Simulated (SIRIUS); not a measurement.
# NbC (Niobocarbide) (Fm-3m) in SIRIUS: convergence with k mesh, part 2 of 3

SIRIUS 7.12.0.

## Step 6: With k mesh 8 × 8 × 8

File sirius.json:

```json
{
  "control": {
    "processing_unit": "cpu",
    "std_evp_solver_name": "lapack",
    "gen_evp_solver_name": "lapack",
    "verbosity": 2,
    "print_forces": true,
    "ortho_rf": true,
    "use_second_variation": true,
    "rmt_max": 3.0,
    "num_bands_to_print": 18,
    "save_wf": true
  },
  "parameters": {
    "electronic_structure_method": "full_potential_lapwlo",
    "xc_functionals": ["XC_LDA_X", "XC_LDA_C_PW"],
    "core_relativity": "dirac",
    "valence_relativity": "iora",
    "num_fv_states": 18,
    "smearing": "fermi_dirac",
    "smearing_width": 0.0018374661,
    "pw_cutoff": 22,
    "gk_cutoff": 4.25,
    "lmax_apw": 12,
    "lmax_rho": 8,
    "lmax_pot": 8,
    "num_mag_dims": 0,
    "auto_rmt": 0,
    "ngridk": [8, 8, 8],
    "shiftk": [0, 0, 0],
    "num_dft_iter": 80,
    "energy_tol": 1e-07,
    "density_tol": 1e-05,
    "use_symmetry": true
  },
  "settings": {"tol_ne": 1e-10},
  "iterative_solver": {"type": "exact"},
  "mixer": {"type": "anderson", "beta": 0.5, "max_history": 8},
  "unit_cell": {
    "lattice_vectors": [[0.0, 4.2226875118, 4.2226875118], [4.2226875118, 0.0, 4.2226875118], [4.2226875118, 4.2226875118, 0.0]],
    "atom_types": ["C", "Nb"],
    "atom_files": {"C": "C.json", "Nb": "Nb.json"},
    "atoms": {"C": [[0.5, 0.5, 0.5]], "Nb": [[0.0, 0.0, 0.0]]}
  }
}
```

File C.json:

```json
{
  "name": "carbon",
  "symbol": "C",
  "number": 6,
  "mass": 12.0107,
  "rmin": 1e-06,
  "rmt": 1.6,
  "nrmt": 800,
  "rinf": 14.98,
  "core": "1s",
  "valence": [
    {"basis": [{"enu": 0.29, "dme": 0, "n": 0, "auto": 0}, {"enu": 0.29, "dme": 1, "n": 0, "auto": 0}]},
    {"l": 0, "n": 1, "basis": [{"enu": 0.289, "dme": 0, "n": 0, "auto": 0}]},
    {"l": 1, "n": 2, "basis": [{"enu": 0.39, "dme": 0, "n": 0, "auto": 0}]},
    {"l": 2, "n": 3, "basis": [{"enu": 0.39, "dme": 0, "n": 0, "auto": 0}]},
    {"l": 3, "n": 4, "basis": [{"enu": 0.39, "dme": 0, "n": 0, "auto": 0}]}
  ],
  "lo": [
    {"l": 0, "basis": [{"enu": 0.289, "dme": 0, "n": 0, "auto": 0}, {"enu": 0.289, "dme": 1, "n": 0, "auto": 0}]},
    {"l": 0, "basis": [{"enu": 0.289, "dme": 1, "n": 0, "auto": 0}, {"enu": 0.289, "dme": 2, "n": 0, "auto": 0}]},
    {
      "l": 0,
      "basis": [{"enu": 0.289, "dme": 0, "n": 0, "auto": 0}, {"enu": 4.9765, "dme": 0, "n": 0, "auto": 0}]
    },
    {"l": 1, "basis": [{"enu": 0.39, "dme": 0, "n": 0, "auto": 0}, {"enu": 0.39, "dme": 1, "n": 0, "auto": 0}]},
    {"l": 1, "basis": [{"enu": 0.39, "dme": 1, "n": 0, "auto": 0}, {"enu": 0.39, "dme": 2, "n": 0, "auto": 0}]},
    {"l": 1, "basis": [{"enu": 0.39, "dme": 0, "n": 0, "auto": 0}, {"enu": 5.7806, "dme": 0, "n": 0, "auto": 0}]},
    {"l": 2, "basis": [{"enu": 0.39, "dme": 0, "n": 0, "auto": 0}, {"enu": 0.39, "dme": 1, "n": 0, "auto": 0}]},
    {"l": 2, "basis": [{"enu": 0.39, "dme": 1, "n": 0, "auto": 0}, {"enu": 0.39, "dme": 2, "n": 0, "auto": 0}]},
    {"l": 2, "basis": [{"enu": 0.39, "dme": 0, "n": 0, "auto": 0}, {"enu": 6.4837, "dme": 0, "n": 0, "auto": 0}]},
    {"l": 3, "basis": [{"enu": 0.39, "dme": 0, "n": 0, "auto": 0}, {"enu": 0.39, "dme": 1, "n": 0, "auto": 0}]}
  ],
  "free_atom": [... radial grid and density of the free atom, the start of the SCF ...]
}
```

File Nb.json:

```json
{
  "name": "niobium",
  "symbol": "Nb",
  "number": 41,
  "mass": 92.90638,
  "rmin": 1e-06,
  "rmt": 2.54,
  "nrmt": 800,
  "rinf": 17.91,
  "core": "1s2s2p3s3p3d",
  "valence": [
    {"basis": [{"enu": 0.29, "dme": 0, "n": 0, "auto": 0}, {"enu": 0.29, "dme": 1, "n": 0, "auto": 0}]},
    {"l": 0, "n": 1, "basis": [{"enu": 0.39, "dme": 0, "n": 0, "auto": 0}]},
    {"l": 1, "n": 2, "basis": [{"enu": 0.39, "dme": 0, "n": 0, "auto": 0}]},
    {"l": 2, "n": 3, "basis": [{"enu": 0.39, "dme": 0, "n": 0, "auto": 0}]},
    {"l": 3, "n": 4, "basis": [{"enu": 0.39, "dme": 0, "n": 0, "auto": 0}]}
  ],
  "lo": [
    {"l": 0, "basis": [{"enu": 0.39, "dme": 0, "n": 0, "auto": 0}, {"enu": 0.39, "dme": 1, "n": 0, "auto": 0}]},
    {
      "l": 0,
      "basis": [{"enu": -1.6346, "dme": 0, "n": 4, "auto": 1}, {"enu": -1.6346, "dme": 1, "n": 4, "auto": 1}]
    },
    {
      "l": 0,
      "basis": [{"enu": -1.6346, "dme": 1, "n": 4, "auto": 1}, {"enu": 0.39, "dme": 0, "n": 0, "auto": 0}]
    },
    {"l": 0, "basis": [{"enu": 0.39, "dme": 0, "n": 0, "auto": 0}, {"enu": 2.87, "dme": 0, "n": 0, "auto": 0}]},
    {"l": 1, "basis": [{"enu": 0.39, "dme": 0, "n": 0, "auto": 0}, {"enu": 0.39, "dme": 1, "n": 0, "auto": 0}]},
    {
      "l": 1,
      "basis": [{"enu": -0.7622, "dme": 0, "n": 4, "auto": 1}, {"enu": -0.7622, "dme": 1, "n": 4, "auto": 1}]
    },
    {
      "l": 1,
      "basis": [{"enu": -0.7622, "dme": 1, "n": 4, "auto": 1}, {"enu": 0.39, "dme": 0, "n": 0, "auto": 0}]
    },
    {"l": 1, "basis": [{"enu": 0.39, "dme": 0, "n": 0, "auto": 0}, {"enu": 3.242, "dme": 0, "n": 0, "auto": 0}]},
    {"l": 2, "basis": [{"enu": 0.39, "dme": 0, "n": 0, "auto": 0}, {"enu": 0.39, "dme": 1, "n": 0, "auto": 0}]},
    {"l": 2, "basis": [{"enu": 0.39, "dme": 1, "n": 0, "auto": 0}, {"enu": 0.39, "dme": 2, "n": 0, "auto": 0}]},
    {"l": 2, "basis": [{"enu": 0.39, "dme": 0, "n": 0, "auto": 0}, {"enu": 2.808, "dme": 0, "n": 0, "auto": 0}]},
    {"l": 3, "basis": [{"enu": 0.39, "dme": 0, "n": 0, "auto": 0}, {"enu": 0.39, "dme": 1, "n": 0, "auto": 0}]},
    {"l": 3, "basis": [{"enu": 0.39, "dme": 0, "n": 0, "auto": 0}, {"enu": 3.087, "dme": 0, "n": 0, "auto": 0}]}
  ],
  "free_atom": [... radial grid and density of the free atom, the start of the SCF ...]
}
```

File sirius_start.json:

```json
{
  "control": {
    "processing_unit": "cpu",
    "std_evp_solver_name": "lapack",
    "gen_evp_solver_name": "lapack",
    "verbosity": 1,
    "print_forces": false,
    "ortho_rf": true,
    "use_second_variation": true,
    "rmt_max": 3.0,
    "num_bands_to_print": 18,
    "save_wf": false
  },
  "parameters": {
    "electronic_structure_method": "full_potential_lapwlo",
    "xc_functionals": ["XC_LDA_X", "XC_LDA_C_PW"],
    "core_relativity": "dirac",
    "valence_relativity": "iora",
    "num_fv_states": 18,
    "smearing": "fermi_dirac",
    "smearing_width": 0.0055123983,
    "pw_cutoff": 22,
    "gk_cutoff": 3.4,
    "lmax_apw": 12,
    "lmax_rho": 8,
    "lmax_pot": 8,
    "num_mag_dims": 0,
    "auto_rmt": 0,
    "ngridk": [3, 3, 3],
    "shiftk": [0, 0, 0],
    "num_dft_iter": 30,
    "energy_tol": 0.01,
    "density_tol": 0.05,
    "use_symmetry": true
  },
  "settings": {"tol_ne": 1e-10},
  "iterative_solver": {"type": "exact"},
  "mixer": {"type": "anderson", "beta": 0.5, "max_history": 8},
  "unit_cell": {
    "lattice_vectors": [[0.0, 4.2226875118, 4.2226875118], [4.2226875118, 0.0, 4.2226875118], [4.2226875118, 4.2226875118, 0.0]],
    "atom_types": ["C", "Nb"],
    "atom_files": {"C": "C.json", "Nb": "Nb.json"},
    "atoms": {"C": [[0.5, 0.5, 0.5]], "Nb": [[0.0, 0.0, 0.0]]}
  }
}
```

Potentials or basis: all-electron FP-LAPW, apw+lo standard.

Run with:

```sh
OMP_NUM_THREADS=1 sirius.scf --input=sirius_start.json --output=start.json
OMP_NUM_THREADS=1 sirius.scf --input=sirius.json --output=output.json --task=1
```

Wall time 50 s (1 thread of Arm Neoverse V1, shared host); peak memory 0.45 GiB.

Results:

```yaml
Free_energy: -104880.9948 eV
Band_gap_on_the_k_mesh: none (metal or under the smearing width)
All_electrons_inside_the_program's_atomic_spheres: Nb 39.31; C 4.73 (radii C 1.6, Nb 2.54 bohr)
```

## Step 7: With k mesh 10 × 10 × 10

sirius.json, as its differences from that of step 6:

```diff
@@ -28,3 +28,3 @@
     "auto_rmt": 0,
-    "ngridk": [8, 8, 8],
+    "ngridk": [10, 10, 10],
     "shiftk": [0, 0, 0],
```

File C.json:

```json
{
  "name": "carbon",
  "symbol": "C",
  "number": 6,
  "mass": 12.0107,
  "rmin": 1e-06,
  "rmt": 1.6,
  "nrmt": 800,
  "rinf": 14.98,
  "core": "1s",
  "valence": [
    {"basis": [{"enu": 0.27, "dme": 0, "n": 0, "auto": 0}, {"enu": 0.27, "dme": 1, "n": 0, "auto": 0}]},
    {"l": 0, "n": 1, "basis": [{"enu": 0.269, "dme": 0, "n": 0, "auto": 0}]},
    {"l": 1, "n": 2, "basis": [{"enu": 0.37, "dme": 0, "n": 0, "auto": 0}]},
    {"l": 2, "n": 3, "basis": [{"enu": 0.37, "dme": 0, "n": 0, "auto": 0}]},
    {"l": 3, "n": 4, "basis": [{"enu": 0.37, "dme": 0, "n": 0, "auto": 0}]}
  ],
  "lo": [
    {"l": 0, "basis": [{"enu": 0.269, "dme": 0, "n": 0, "auto": 0}, {"enu": 0.269, "dme": 1, "n": 0, "auto": 0}]},
    {"l": 0, "basis": [{"enu": 0.269, "dme": 1, "n": 0, "auto": 0}, {"enu": 0.269, "dme": 2, "n": 0, "auto": 0}]},
    {
      "l": 0,
      "basis": [{"enu": 0.269, "dme": 0, "n": 0, "auto": 0}, {"enu": 4.9565, "dme": 0, "n": 0, "auto": 0}]
    },
    {"l": 1, "basis": [{"enu": 0.37, "dme": 0, "n": 0, "auto": 0}, {"enu": 0.37, "dme": 1, "n": 0, "auto": 0}]},
    {"l": 1, "basis": [{"enu": 0.37, "dme": 1, "n": 0, "auto": 0}, {"enu": 0.37, "dme": 2, "n": 0, "auto": 0}]},
    {"l": 1, "basis": [{"enu": 0.37, "dme": 0, "n": 0, "auto": 0}, {"enu": 5.7606, "dme": 0, "n": 0, "auto": 0}]},
    {"l": 2, "basis": [{"enu": 0.37, "dme": 0, "n": 0, "auto": 0}, {"enu": 0.37, "dme": 1, "n": 0, "auto": 0}]},
    {"l": 2, "basis": [{"enu": 0.37, "dme": 1, "n": 0, "auto": 0}, {"enu": 0.37, "dme": 2, "n": 0, "auto": 0}]},
    {"l": 2, "basis": [{"enu": 0.37, "dme": 0, "n": 0, "auto": 0}, {"enu": 6.4638, "dme": 0, "n": 0, "auto": 0}]},
    {"l": 3, "basis": [{"enu": 0.37, "dme": 0, "n": 0, "auto": 0}, {"enu": 0.37, "dme": 1, "n": 0, "auto": 0}]}
  ],
  "free_atom": [... radial grid and density of the free atom, the start of the SCF ...]
}
```

File Nb.json:

```json
{
  "name": "niobium",
  "symbol": "Nb",
  "number": 41,
  "mass": 92.90638,
  "rmin": 1e-06,
  "rmt": 2.54,
  "nrmt": 800,
  "rinf": 17.91,
  "core": "1s2s2p3s3p3d",
  "valence": [
    {"basis": [{"enu": 0.27, "dme": 0, "n": 0, "auto": 0}, {"enu": 0.27, "dme": 1, "n": 0, "auto": 0}]},
    {"l": 0, "n": 1, "basis": [{"enu": 0.37, "dme": 0, "n": 0, "auto": 0}]},
    {"l": 1, "n": 2, "basis": [{"enu": 0.37, "dme": 0, "n": 0, "auto": 0}]},
    {"l": 2, "n": 3, "basis": [{"enu": 0.37, "dme": 0, "n": 0, "auto": 0}]},
    {"l": 3, "n": 4, "basis": [{"enu": 0.37, "dme": 0, "n": 0, "auto": 0}]}
  ],
  "lo": [
    {"l": 0, "basis": [{"enu": 0.37, "dme": 0, "n": 0, "auto": 0}, {"enu": 0.37, "dme": 1, "n": 0, "auto": 0}]},
    {
      "l": 0,
      "basis": [{"enu": -1.6546, "dme": 0, "n": 4, "auto": 1}, {"enu": -1.6546, "dme": 1, "n": 4, "auto": 1}]
    },
    {
      "l": 0,
      "basis": [{"enu": -1.6546, "dme": 1, "n": 4, "auto": 1}, {"enu": 0.37, "dme": 0, "n": 0, "auto": 0}]
    },
    {"l": 0, "basis": [{"enu": 0.37, "dme": 0, "n": 0, "auto": 0}, {"enu": 2.85, "dme": 0, "n": 0, "auto": 0}]},
    {"l": 1, "basis": [{"enu": 0.37, "dme": 0, "n": 0, "auto": 0}, {"enu": 0.37, "dme": 1, "n": 0, "auto": 0}]},
    {
      "l": 1,
      "basis": [{"enu": -0.7822, "dme": 0, "n": 4, "auto": 1}, {"enu": -0.7822, "dme": 1, "n": 4, "auto": 1}]
    },
    {
      "l": 1,
      "basis": [{"enu": -0.7822, "dme": 1, "n": 4, "auto": 1}, {"enu": 0.37, "dme": 0, "n": 0, "auto": 0}]
    },
    {"l": 1, "basis": [{"enu": 0.37, "dme": 0, "n": 0, "auto": 0}, {"enu": 3.222, "dme": 0, "n": 0, "auto": 0}]},
    {"l": 2, "basis": [{"enu": 0.37, "dme": 0, "n": 0, "auto": 0}, {"enu": 0.37, "dme": 1, "n": 0, "auto": 0}]},
    {"l": 2, "basis": [{"enu": 0.37, "dme": 1, "n": 0, "auto": 0}, {"enu": 0.37, "dme": 2, "n": 0, "auto": 0}]},
    {"l": 2, "basis": [{"enu": 0.37, "dme": 0, "n": 0, "auto": 0}, {"enu": 2.788, "dme": 0, "n": 0, "auto": 0}]},
    {"l": 3, "basis": [{"enu": 0.37, "dme": 0, "n": 0, "auto": 0}, {"enu": 0.37, "dme": 1, "n": 0, "auto": 0}]},
    {"l": 3, "basis": [{"enu": 0.37, "dme": 0, "n": 0, "auto": 0}, {"enu": 3.067, "dme": 0, "n": 0, "auto": 0}]}
  ],
  "free_atom": [... radial grid and density of the free atom, the start of the SCF ...]
}
```

sirius_start.json, as its differences from that of step 6:

```diff
@@ -28,3 +28,3 @@
     "auto_rmt": 0,
-    "ngridk": [3, 3, 3],
+    "ngridk": [4, 4, 4],
     "shiftk": [0, 0, 0],
```

Run with:

```sh
OMP_NUM_THREADS=1 sirius.scf --input=sirius_start.json --output=start.json
OMP_NUM_THREADS=1 sirius.scf --input=sirius.json --output=output.json --task=1
```

Wall time 56 s (1 thread of Arm Neoverse V1, shared host); peak memory 0.5 GiB.

The run converged. Its results:

* Free energy: -104881.0110 eV
* Band gap on the k mesh: none (metal or under the smearing width)
* All electrons inside the program's atomic spheres: Nb 39.31; C 4.73 (radii C 1.6, Nb 2.54 bohr)

(Part 2 of 3 ends here.)
